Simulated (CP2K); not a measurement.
## AgPd in CP2K: the effect of dispersion

The system is AgPd.

```
CELL_PARAMETERS angstrom
4.91278 0.00000 0.00000
4.10118 2.70475 0.00000
4.10118 1.23061 2.40858
ATOMIC_POSITIONS crystal
Ag 0.00000 0.00000 0.00000
Pd 0.50000 0.50000 0.50000
```

The cell comes from a database or a generator and needn't be the stable form of this composition.

Alike in all runs:

| Item | Value |
| --- | --- |
| Program | CP2K 2026.2 |
| Task | single point |
| Functional | PBEsol |
| Potentials or basis | POTENTIAL_UZH Ag GTH-PBE-q11, Pd GTH-PBE-q18; TZVP-MOLOPT-PBE-GTH basis |
| Density cutoff | 6803 eV |
| k mesh | 11 × 11 × 11 |
| Occupations | fermi-dirac, width 0.05 eV |
| Spin | no spin polarisation |

```tsv
dispersion	pressure (GPa)
none	-3.8
D3	-8.7
D3(BJ)	?
D4	-6.6
rVV10	-4.6
D3(BJ)+ATM	-8.7
```

Question: What does the run with dispersion D3(BJ) give?

Answer: Pressure -9.7 GPa.

Caveats: the potentials were made for another functional, which shifts forces and pressure; the basis of atomic orbitals isn't converged, which shifts pressures, moduli and gaps; pairwise dispersion overbinds metals, which lowers pressure and volume (some runs).

Cost: 6 timed runs behind this (inputs of 2 atoms) took 4.1 to 4.5 min of wall time each (median 4.1 min), on one thread of Arm Neoverse V1. For example: PBEsol+D4 single point, 4.1 min; PBEsol+D3(BJ) single point, 4.1 min. The times give a sense of scale, and aren't a controlled comparison. The hosts were shared, so the times are rough.
